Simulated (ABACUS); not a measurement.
**HfS2 under changes of volume**

One of the cells (23.157 Å³/atom); the others are scaled copies at fixed shape and fractional positions:

```
Hf S
1.0
     3.63966    0.00000    0.00000
    -1.81983    3.15204    0.00000
     0.00000    0.00000    6.05556
Hf S
1 2
Direct
  0.00000 0.00000 0.00000
  0.33333 0.66667 0.23605
  0.66667 0.33333 0.76395
```

The cell is a database's computed one.

| Item | Value |
| --- | --- |
| Program | ABACUS 3.10.1 |
| Functional | PBEsol |
| Potentials or basis | PseudoDojo NC SR 0.4.1 PBEsol standard |
| Cutoff | 789 eV |
| Density cutoff | 3157 eV |
| Basis | plane waves |
| k mesh | 8 × 8 × 5 |
| Occupations | fermi-dirac, width 0.05 eV |
| Spin | no spin polarisation |

```tsv
volume (Å³/atom)	energy over the lowest point (meV/atom)	pressure (GPa)	gap on the mesh (eV)	largest force (eV/Å)
21.768	14.20	4.8	1.07	0.770
22.231	?	?	?	?
22.694	0.00	0.3	1.12	0.210
23.157	1.98	-1.6	1.14	0.040
23.620	9.24	-3.4	1.16	0.273
24.084	21.25	-4.9	1.18	0.489
24.547	37.56	-6.3	1.19	0.691
```

What does the run at 22.231 Å³/atom give?

Energy over the lowest point 3.86 meV/atom; pressure 2.4 GPa; gap on the mesh 1.09 eV; largest force 0.480 eV/Å.

Worked out: A Birch-Murnaghan fit of order 3 (a polynomial in V^(-2/3)) to the other rows has its minimum at 22.76 Å³/atom with B0 = V·E''(V) = 98 GPa and B' = 4.1 at fixed shape and positions, which overstates the stiffness. It gives 3.86 meV/atom at 22.231 Å³/atom, against the run's 3.86, and -dE/dV = 2.4 GPa, against 2.4. A straight line through the other rows of the gap, of slope 1.01 eV per unit of ln V, gives 1.10 eV, against the run's 1.09.

Energies are extrapolated to zero smearing.

Caveats: spin-orbit coupling is left out, which moves the levels of the heavy elements; an odd mesh through Γ misses points on the zone boundary, where band edges often lie; this functional lacks dispersion, which binds the layers, so the pressure and a relaxed spacing across them are unreliable.

Cost: 7 timed runs behind this (PBEsol equation of state; inputs of 3 atoms) needed 15 to 17 s of wall time each (median 16 s), on 4 MPI ranks of Intel Xeon Platinum 8259CL (Skylake/Cascade Lake). Launch command: `OMP_NUM_THREADS=1 mpirun -np 4 abacus > log`. The hosts were shared, so the times are rough.
